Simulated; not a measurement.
YSe: the change of pressure with volume scale

Results calculated with an electronic-structure code, not measured. Periodic Kohn-Sham DFT of a crystal at fixed atoms, scaled to volume_scale times the given cell; pressure positive in compression, energy less spherical unpolarised free atoms, largest_vzz the field gradient of largest size among the nuclei.

The cell before it is scaled or strained (space group Fm-3m, No. 225):
```
cell vectors (Å)
   0.0000     2.8750     2.8750
   2.8750     0.0000     2.8750
   2.8750     2.8750     0.0000
atoms (fractions of the cell vectors)
Y   0.00000  0.00000  0.00000
Se  0.50000  0.50000  0.50000
```

Settings of every row: method frozen-core PAW; functional PBE; relativity scalar; k mesh 7x7x7; filling fermi-dirac; smearing width 0.03 eV; wave cutoff 420 eV; paw set soft_2.

Atom start moment: 0 on all atoms.

| row | volume scale | V (Å³/atom) | pressure (GPa) |
| --- | --- | --- | --- |
| 1 | 0.9405 | 22.35 | 6.632 |
| 2 | 0.97 | 23.051 | 3.555 |
| 3 | 1 | 23.764 | 0.887 |
| 4 | 1.03 | 24.477 | -1.387 |
| 5 | 1.06 | 25.189 | ? |

Question: what pressure should row 5 give?

Worked fit of pressure. Take u = (V_r/V)^(2/3) − 1 with V_r = 23.407 Å³ an atom, which is twice the finite (Eulerian) strain; such expansions in the strain, on which the Birch-Murnaghan equation of state is built, carry the rest volume and the bulk modulus. The shown rows have u = 0.03129, 0.01027, -0.01004, -0.02936. Least squares give pressure = 2.1693 + 131.508 × u + 354.56 × u² GPa; a straight line predicts inner rows, each left out in turn, worse (root mean square 0.21 against 0.0051 GPa). The rows lie off it by 0.001, -0.002, 0.002, -0.001. The pressure vanishes at u = -0.0173, or V = 24.03 Å³ an atom, and there the bulk modulus at fixed shape and fractions is B = −V dP/dV = (2/3)(1 + u) dP/du = 78.1 GPa. The withheld row has u = -0.04774, so the fit gives 2.1693 + 131.508 × (-0.04774) + 354.56 × (-0.04774)² = -3.301 GPa.

The calculation gave -3.323 GPa. The fit lies 0.022 GPa (0.22 % of the column's range) above it; its largest miss of a shown row is 0.002 GPa. This row lies beyond the range of the fit.

Time and hardware: 5 timed runs behind this (inputs of 2 atoms) took 2.5 to 14 s of wall time each (median 2.6 s), on one thread (processor not recorded). The program was a development build.
